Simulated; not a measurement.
**BAsO4: pressure against volume**

BAsO4, I-4, a = 4.439 Å, c = 6.742 Å. The structure is a COD entry; whether it is the stable form wasn't checked. The program: LDA, PAW, 420 eV, Γ-centred 8×8×8 mesh on 6 atoms, Gaussian smearing 0.02 eV; no spin polarisation. Shape and atoms are relaxed at each volume; pressure is positive in compression.

```tsv
V (Å³/atom)	P (GPa)
10.404	3.57
10.736	1.71
11.068	0.01
11.400	-1.48
11.732	?
```

Problem. Take V0 = 11.068 Å³/atom, count pressures from its P0 = 0.01 GPa, fit the third-order Birch–Murnaghan form to the other rows, and predict the missing pressure.

Solution. With the Eulerian strain f = ½[(V0/V)^(2/3) − 1] and y = (P − P0)/[3f(1 + 2f)^(5/2)], the form is the line y = B0 + 1.5 B0 (B0′ − 4) f. Rows (f, y): 0.02105, 50.9; 0.01026, 52.5; -0.00976, 53.5. Means f = 0.007183, y = 52.300; Σ(Δf)² = 0.0004888, ΣΔfΔy = -0.03913; the slope is their ratio. y = 52.88 − 80.05 f GPa, so B0 = 52.9 GPa and B0′ = 4 + 2 × (-80.05)/(3 × 52.88) = 2.99. At V = 11.732, f = -0.01905, y = 54.40 and P = -2.81 GPa. The run gave -2.77 GPa, so the fit is 0.04 GPa too low, a small miss on the scale of the series. The form still works here, 33 % of the fitted range beyond its end.

Wall-clock times with 6 atoms in the input, where recorded: LDA fixed-volume relaxation (7 runs), 87 s to 2.1 min each on one thread of AMD EPYC 7R43 (Zen 3); LDA cell relaxation, 1.9 min on one thread of Arm Neoverse V1. This isn't a like-for-like benchmark. The hosts were shared with other jobs. The program was a development build.
